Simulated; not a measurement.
Telling polymorphs of Na2S apart by 33S

Method: Kohn–Sham DFT, PBE, plane waves and PAW, scalar-relativistic, 420 eV cutoff. Q(33S) = -69.40 mb, I = 3/2. The cells come from the COD and the Materials Project (computed, not necessarily observed phases), with the atoms as given or relaxed (PBE, cell held). Spin–orbit coupling is left out.

Task: A calculated 33S parameter set reads: no gradient. Which structure does it belong to?
A.
Na2S
```cif
data_Na2S
_symmetry_space_group_name_H-M 'Pnma'
_symmetry_Int_Tables_number 62
_cell_length_a 7.0640
_cell_length_b 4.2927
_cell_length_c 8.3111
_cell_angle_alpha 90.000
_cell_angle_beta 90.000
_cell_angle_gamma 90.000
loop_
_atom_site_label
_atom_site_type_symbol
_atom_site_symmetry_multiplicity
_atom_site_Wyckoff_symbol
_atom_site_fract_x
_atom_site_fract_y
_atom_site_fract_z
Na1 Na 4 c 0.6450 0.2500 0.0729
Na2 Na 4 c 0.9790 0.7500 0.1680
S S 4 c 0.2531 0.2500 0.1123
```
B.
Na2S
```cif
data_Na2S
_symmetry_space_group_name_H-M 'Fm-3m'
_symmetry_Int_Tables_number 225
_cell_length_a 6.5470
_cell_length_b 6.5470
_cell_length_c 6.5470
_cell_angle_alpha 90.000
_cell_angle_beta 90.000
_cell_angle_gamma 90.000
loop_
_atom_site_label
_atom_site_type_symbol
_atom_site_symmetry_multiplicity
_atom_site_Wyckoff_symbol
_atom_site_fract_x
_atom_site_fract_y
_atom_site_fract_z
Na Na 8 c 0.2500 0.2500 0.2500
S S 4 a 0.0000 0.0000 0.0000
```

Result: B. Na2S in Fm-3m gives no gradient; there S has 8 Na at 2.83 Å. Na2S in Pnma gives |C_Q| = 0.982 MHz, η = 0.87; there S has 9 Na at 2.72–3.24 Å.

Of two timed runs behind this (inputs of 3 to 12 atoms), the shorter took 2.7 s of wall time and the longer 33 s, on one thread of Arm Neoverse V2. Launch command: `dft run input.yaml --threads 1 --pin off --max-ram 2560MiB --backend cpu --events-out ev --progress --plain --runs-dir out`. The hosts were shared, so the times are rough. The program was a development build.
